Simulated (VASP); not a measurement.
HgI:

```xyz
4
Lattice="-2.4487 2.4487 5.8245 2.4487 -2.4487 5.8245 2.4487 2.4487 -5.8245" Properties=species:S:1:pos:R:3 pbc="T T T"
Hg    0.0000    0.0000    1.2951
Hg    0.0000    0.0000   10.3539
I     0.0000    0.0000    4.0217
I     0.0000    0.0000    7.6273
```

```yaml
Program: VASP 6.6.1
Task: relaxation of cell and atoms
Functional: PBEsol
Dispersion: D3(BJ)
Potentials_or_basis: VASP PAW PBE potentials, release 64 (Hg, I)
Cutoff: 600 eV
k_mesh: 8 × 8 × 8
Occupations: gaussian, width 0.02 eV
Spin: no spin polarisation
```

At the start: pressure -1.1 GPa; volume 34.92 Å³/atom.

Task: Where does the relaxation end?

Result: Over 18 steps the energy falls by 24.3 meV/atom and the volume is 31.58 Å³/atom (-9.6 %); space group I4/mmm (No. 139, to 0.05 Å).

Step by step:
```csv
step,energy change (eV),largest force (eV/Å),pressure (GPa),volume (Å³)
1,0.0000,0.2226,-1.06,139.70
2,-0.0458,0.2699,-0.70,135.08
3,-0.0786,0.3382,0.09,128.64
4,-0.0796,0.3692,0.32,127.17
5,-0.0925,0.0384,-0.06,125.39
6,-0.0940,0.0783,0.00,125.84
7,-0.0954,0.0938,0.18,125.86
8,-0.0954,0.0741,0.16,125.85
9,-0.0965,0.0624,-0.04,126.57
10,-0.0966,0.0574,-0.13,126.88
11,-0.0970,0.0176,-0.02,126.68
12,-0.0970,0.0145,-0.04,126.72
13,-0.0970,0.0149,-0.04,126.71
14,-0.0971,0.0095,-0.02,126.54
15,-0.0971,0.0082,-0.01,126.50
16,-0.0971,0.0056,-0.01,126.41
17,-0.0971,0.0039,0.01,126.24
18,-0.0971,0.0034,0.00,126.34
```

Final structure:
```
Hg I
1.0
    -2.32832    2.32832    5.82626
     2.32832   -2.32832    5.82626
     2.32832    2.32832   -5.82626
Hg I
2 2
Direct
  0.11259 0.11259 0.00000
  0.88741 0.88741 0.00000
  0.35141 0.35141 0.00000
  0.64859 0.64859 0.00000
```

Caveat: the PAW data sets were made with another functional, which shifts forces and pressure a little.

Cost: the PBEsol+D3(BJ) cell relaxation behind this (4 atoms in its input) took 31 min (wall time) on one MPI rank of Intel Xeon 6975P-C (Granite Rapids). Launch command: `mpirun -np 1 vasp_std > vasp.out`. The host was shared with other jobs.
